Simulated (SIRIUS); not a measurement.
# SiO2 (P1) in SIRIUS: single point with PBE

Aim: the single point of SiO2 with PBE.

Everything below comes from runs of SIRIUS 7.12.0. Logs are shortened: lines on timing, memory, paths and dates and some standing lists are left out, and cuts for length are marked. The log counts tension as positive stress, the text compression.

## 1. The cell of the first run

The typed cell holds 6 atoms: a = 5.063 Å, b = 5.063 Å, c = 5.063 Å, α = 121.42°, β = 121.42°, γ = 87.56°.

The cell comes from a database or a generator and needn't be the stable form of this composition.

## 2. Single point, PBE (atoms moved at random, drawn with an rms of 0.05 Å)

sirius.json reads:

```json
{
  "control": {
    "processing_unit": "cpu",
    "verbosity": 2,
    "num_bands_to_print": 25,
    "print_forces": true,
    "print_stress": true
  },
  "parameters": {
    "electronic_structure_method": "pseudopotential",
    "xc_functionals": ["XC_GGA_X_PBE", "XC_GGA_C_PBE"],
    "gk_cutoff": 9.2,
    "pw_cutoff": 18.4,
    "ngridk": [8, 8, 8],
    "shiftk": [0, 0, 0],
    "smearing": "fermi_dirac",
    "smearing_width": 0.0018374661,
    "num_bands": 25,
    "num_mag_dims": 0,
    "num_dft_iter": 100,
    "energy_tol": 1e-08,
    "density_tol": 1e-06
  },
  "iterative_solver": {
    "type": "davidson",
    "min_tolerance": 1e-10
  },
  "mixer": {
    "type": "anderson",
    "beta": 0.7,
    "max_history": 8
  },
  "settings": {
    "tol_ne": 1e-10,
    "pseudo_grid_cutoff": 6.5
  },
  "unit_cell": {
    "lattice_vectors": [
      [-4.68140050565, 4.68140050565, 6.908217449428],
      [4.68140050565, -4.68140050565, 6.908217449428],
      [4.68140050565, 4.68140050565, -6.908217449428]
    ],
    "atom_coordinate_units": "lattice",
    "atom_types": ["Si", "O"],
    "atom_files": {
      "O": "O.json",
      "Si": "Si.json"
    },
    "atoms": {
      "Si": [
        [0.746177, 0.249916, 0.503638],
        [0.005236, -0.004868, 0.009439]
      ],
      "O": [
        [0.874695, 0.035363, 0.656943],
        [0.785663, 0.133284, 0.167708],
        [0.967207, 0.615054, 0.836923],
        [0.382067, 0.22429, 0.352373]
      ]
    }
  }
}
```

Potentials or basis: PseudoDojo 0.4.1 PBE standard (scalar relativistic).

Launch:

```sh
upf_to_json O.upf
upf_to_json Si.upf
OMP_NUM_THREADS=4 sirius.scf --input=sirius.json --output=out.json --task=0
```

Output:

```text
[info] SIRIUS version : 7.12.0
[info] number of MPI ranks           : 1
[info] MPI grid                      : 1 1
[info] maximum number of OMP threads : 4
[fft] FFT context for density and potential
[fft] =====================================
[fft]   comm size                             : 1
[fft]   plane wave cutoff                     : 18.4
[fft]   grid size                             : 60 60 60   total : 216000
[fft]   grid limits                           : -29 30   -29 30   -29 30
[fft]   number of G-vectors within the cutoff : 31829
[fft]   local number of G-vectors             : 31829
[fft]   number of G-shells                    : 4442
[fft] FFT context for coarse grid
[fft] =====================================
[fft]   comm size                             : 1
[fft]   plane wave cutoff                     : 18.4
[fft]   grid size                             : 60 60 60   total : 216000
[fft]   grid limits                           : -29 30   -29 30   -29 30
[fft]   number of G-vectors within the cutoff : 31829
[fft]   local number of G-vectors             : 31829
[fft]   number of G-shells                    : 4442
[unit cell] lattice vectors
[unit cell]   a1 :      -4.6814005057      4.6814005057      6.9082174494
[unit cell]   a2 :       4.6814005057     -4.6814005057      6.9082174494
[unit cell]   a3 :       4.6814005057      4.6814005057     -6.9082174494
[unit cell] reciprocal lattice vectors
[unit cell]   b1 :       0.0000000000      0.6710796587      0.4547616917
[unit cell]   b2 :       0.6710796587      0.0000000000      0.4547616917
[unit cell]   b3 :       0.6710796587      0.6710796587      0.0000000000
[unit cell] unit cell volume :       605.58845357 [a.u.^3]
[unit cell] 1/sqrt(omega)    :         0.04063602
[unit cell] MT volume        :         0.00000000 ( 0.00%)
[unit cell] IT volume        :       605.58845357 (100.00%)
[unit cell] number of atom types : 2
[unit cell] type id : 0 symbol : Si mt_radius :  15.090000 num_atoms : 2
[unit cell] type id : 1 symbol :  O mt_radius :   9.350000 num_atoms : 4
[unit cell] total number of atoms : 6
[unit cell] number of symmetry classes : 6
[unit cell] number of PAW atoms : 0
[unit cell] atom id  type id  class id             position                      vector_field
[unit cell] ------------------------------------------------------------------------------------------
[unit cell]      0        0        0      0.74618   0.24992   0.50364      0.00000   0.00000   0.00000
[unit cell]      1        0        1      0.00524  -0.00487   0.00944      0.00000   0.00000   0.00000
[unit cell]      2        1        2      0.87470   0.03536   0.65694      0.00000   0.00000   0.00000
[unit cell]      3        1        3      0.78566   0.13328   0.16771      0.00000   0.00000   0.00000
[unit cell]      4        1        4      0.96721   0.61505   0.83692      0.00000   0.00000   0.00000
[unit cell]      5        1        5      0.38207   0.22429   0.35237      0.00000   0.00000   0.00000
[unit cell] atom id         position (Cartesian, a.u.)
[unit cell] ---------------------------------------------
[unit cell]      0       0.034535    4.680928    3.401986
[unit cell]      1      -0.003113    0.091489   -0.062664
[unit cell]      2      -0.853836    7.004663    1.748573
[unit cell]      3      -2.268939    3.839156    5.189722
[unit cell]      4       2.269403    5.566541    5.148957
[unit cell]      5       0.910982    2.388216    1.754577
[unit cell] class id : 0 atom id : 0
[unit cell] class id : 1 atom id : 1
[unit cell] class id : 2 atom id : 2
[unit cell] class id : 3 atom id : 3
[unit cell] class id : 4 atom id : 4
[unit cell] class id : 5 atom id : 5
[unit cell] minimum bond length:     2.956119
[unit cell] total number of pseudo wave-functions: 24
[sym] space group number   : 1
[sym] international symbol : P1
[sym] Hall symbol          : P 1
[sym] space group transformation matrix :
[sym]   0.0000  1.0000 -1.0000
[sym]   0.0000  1.0000  0.0000
[sym]   1.0000  1.0000 -1.0000
[... 342 lines left out ...]
[diagonalize] ik:  259   -0.647582   -0.640271   -0.599940   -0.596775   -0.235958   -0.230434   -0.154930   -0.152134   -0.065185   -0.063596   -0.051379   -0.050588   -0.026156   -0.019682    0.016847    0.018040    0.352311    0.358658    0.408422    0.411348    0.441251    0.479486    0.497065    0.499110    0.533633
[find] Charges and magnetic moments
[find] --------------------------------------------------------------------------------
[find] total charge          : 32.000000
[find] Energy
[find] --------------------------------------------------------------------------------
[find] valence_eval_sum               :      -6.95706927
[find] <rho|V^{XC}>                   :     -22.49972572
[find] <rho|E^{XC}>                   :     -20.25403039
[find] <mag|B^{XC}>                   :       0.00000000
[find] <rho|V^{H}>                    :      64.11357438
[find] one-electron contribution      :     -48.57091792 (Ha),     -97.14183584 (Ry)
[find] hartree contribution           :      32.05678719
[find] xc contribution                :     -20.25403039
[find] ewald contribution             :     -38.13239232
[find] PAW contribution               :       0.00000000
[find] smearing (-TS)                 :      -0.00000000
[find] SCF correction                 :       0.00000255
[find] Total energy                   :     -74.90055090 (Ha),    -149.80110179 (Ry)
[find] Free energy (E-TS)             :     -74.90055090 (Ha),    -149.80110179 (Ry)
[find] band gap (eV)                  :       5.89108978
[find] Efermi                         :       0.08711412
[find] iteration : 17, RMS (target) : 7.5368e-07 (1.0000e-06) , energy difference (target) : -5.5422e-13 (1.0000e-08)
[find] bands are converged : true
[find] iterative solver converged : false
[find] converged after 18 SCF iterations!
[find] Charges and magnetic moments
[find] --------------------------------------------------------------------------------
[find] total charge          : 32.000000
[find] Energy
[find] --------------------------------------------------------------------------------
[find] valence_eval_sum               :      -6.95706927
[find] <rho|V^{XC}>                   :     -22.49972572
[find] <rho|E^{XC}>                   :     -20.25403039
[find] <mag|B^{XC}>                   :       0.00000000
[find] <rho|V^{H}>                    :      64.11357438
[find] one-electron contribution      :     -48.57091792 (Ha),     -97.14183584 (Ry)
[find] hartree contribution           :      32.05678719
[find] xc contribution                :     -20.25403039
[find] ewald contribution             :     -38.13239232
[find] PAW contribution               :       0.00000000
[find] smearing (-TS)                 :      -0.00000000
[find] SCF correction                 :       0.00000255
[find] Total energy                   :     -74.90055090 (Ha),    -149.80110179 (Ry)
[find] Free energy (E-TS)             :     -74.90055090 (Ha),    -149.80110179 (Ry)
[find] band gap (eV)                  :       5.89108978
[find] Efermi                         :       0.08711412
[ground_state] === stress tensor components [kbar] ===
[ground_state] === stress_kin ===
[ground_state] -15869.326697  -22.323931   16.213127
[ground_state]   -22.323931-15885.058836   16.664969
[ground_state]    16.213127   16.664969-15927.261219
[ground_state] === stress_har ===
[ground_state] -5157.578793    1.309595  -20.418455
[ground_state]     1.309595-5095.972699  -24.166945
[ground_state]   -20.418455  -24.166945-5320.442889
[ground_state] === stress_ewald ===
[ground_state]  6118.666075  139.453780 -196.646155
[ground_state]   139.453780 6295.545978 -262.184991
[ground_state]  -196.646155 -262.184991 6111.464281
[ground_state] === stress_vloc ===
[ground_state]  7728.594116 -116.865782  187.848807
[ground_state]  -116.865782 7502.786068  247.086162
[ground_state]   187.848807  247.086162 7947.228505
[ground_state] === stress_xc ===
[ground_state]  1229.679067    0.638472   -0.633032
[ground_state]     0.638472 1230.138964   -0.749719
[ground_state]    -0.633032   -0.749719 1230.988302
[ground_state] === stress_core ===
[ground_state]  1683.335639   -0.749295    0.922859
[ground_state]    -0.749295 1683.037764    1.255939
[ground_state]     0.922859    1.255939 1683.192865
[ground_state] === stress_nonloc ===
[ground_state]  4206.286593    7.796276   -6.606236
[ground_state]     7.796276 4210.497601   -8.476861
[ground_state]    -6.606236   -8.476861 4217.443573
[ground_state] === stress_us_nl ===
[ground_state]  4206.286593    7.796276   -6.606236
[ground_state]     7.796276 4210.497601   -8.476861
[ground_state]    -6.606236   -8.476861 4217.443573
[ground_state] === stress_total ===
[ground_state]   -60.344001    9.259114  -19.319085
[ground_state]     9.259114  -59.025160  -30.571446
[ground_state]   -19.319085  -30.571446  -57.386583
[ground_state] ==== total Forces in Ha/bohr =====
[ground_state] atom:    0, force:      -0.0237799      0.0119711      0.0108888
[ground_state] atom:    1, force:       0.0035672     -0.0286290      0.0151952
[ground_state] atom:    2, force:      -0.0053526      0.0418966     -0.0327690
[ground_state] atom:    3, force:      -0.0219648     -0.0041476      0.0093108
[ground_state] atom:    4, force:       0.0387251      0.0131446      0.0254602
[ground_state] atom:    5, force:       0.0088046     -0.0342384     -0.0280835
[ground_state] ==== ultrasoft contribution from Qij =====
[ground_state] atom:    0, force:       0.0000000      0.0000000      0.0000000
[ground_state] atom:    1, force:       0.0000000      0.0000000      0.0000000
[ground_state] atom:    2, force:       0.0000000      0.0000000      0.0000000
[ground_state] atom:    3, force:       0.0000000      0.0000000      0.0000000
[ground_state] atom:    4, force:       0.0000000      0.0000000      0.0000000
[ground_state] atom:    5, force:       0.0000000      0.0000000      0.0000000
[ground_state] ==== non-local contribution from Beta-projector =====
[ground_state] atom:    0, force:      -0.0185697     -0.0014400      0.0116291
[ground_state] atom:    1, force:      -0.0058112     -0.0167972      0.0158408
[ground_state] atom:    2, force:       0.3995364     -0.0229573     -0.0083774
[ground_state] atom:    3, force:      -0.0486854      0.4174613     -0.0423970
[ground_state] atom:    4, force:       0.0638127     -0.4009034     -0.0118737
[ground_state] atom:    5, force:      -0.4428523      0.0283557     -0.0316421
[ground_state] ==== contribution from local potential =====
[ground_state] atom:    0, force:       0.0911625      0.0415112      0.0744264
[ground_state] atom:    1, force:       0.0692482     -0.0074515      0.0332084
[ground_state] atom:    2, force:       1.6088315     -0.3292147      0.2510877
[ground_state] atom:    3, force:       0.2070359      1.6205756     -0.1863947
[ground_state] atom:    4, force:      -0.2988573     -1.6294974     -0.2844553
[ground_state] atom:    5, force:      -1.6267686      0.3004457      0.1767884
[ground_state] ==== contribution from core density =====
[ground_state] atom:    0, force:       0.0015808      0.0002402     -0.0006558
[ground_state] atom:    1, force:       0.0005836      0.0012850     -0.0011307
[ground_state] atom:    2, force:      -0.0100920     -0.0013661      0.0017831
[ground_state] atom:    3, force:       0.0021692     -0.0105348      0.0008076
[ground_state] atom:    4, force:      -0.0031803      0.0095668     -0.0006752
[ground_state] atom:    5, force:       0.0108559      0.0007181      0.0020329
[ground_state] ==== Ewald forces from ions =====
[ground_state] atom:    0, force:      -0.0979534     -0.0283404     -0.0745109
[ground_state] atom:    1, force:      -0.0604533     -0.0056653     -0.0327233
[ground_state] atom:    2, force:      -2.0036286      0.3954347     -0.2772624
[ground_state] atom:    3, force:      -0.1824845     -2.0316498      0.2372950
[ground_state] atom:    4, force:       0.2769500      2.0339787      0.3224644
[ground_state] atom:    5, force:       2.0675697     -0.3637580     -0.1752628
[~DFT_ground_state] local op. applied: 256429
[~DFT_ground_state] evp. work count: 42347.2
[~DFT_ground_state] number of iterative solver steps: 14102
```

It took 7.9 min on 4 threads of AMD EPYC 7B13 (Zen 3), shared host; peak memory 5.7 GiB.

What came out:

```
Free energy            : -2038.1478 eV
Pressure               : 5.9 GPa
Largest force          : 2.749 eV/Å
Band gap on the k mesh : 5.89 eV
```

Forces in eV/Å, atoms in the order of the input:
```
Si  -1.223  0.616  0.560
Si   0.183 -1.472  0.781
O   -0.275  2.154 -1.685
O   -1.129 -0.213  0.479
O    1.991  0.676  1.309
O    0.453 -1.761 -1.444
```

A k mesh can miss the band edges.
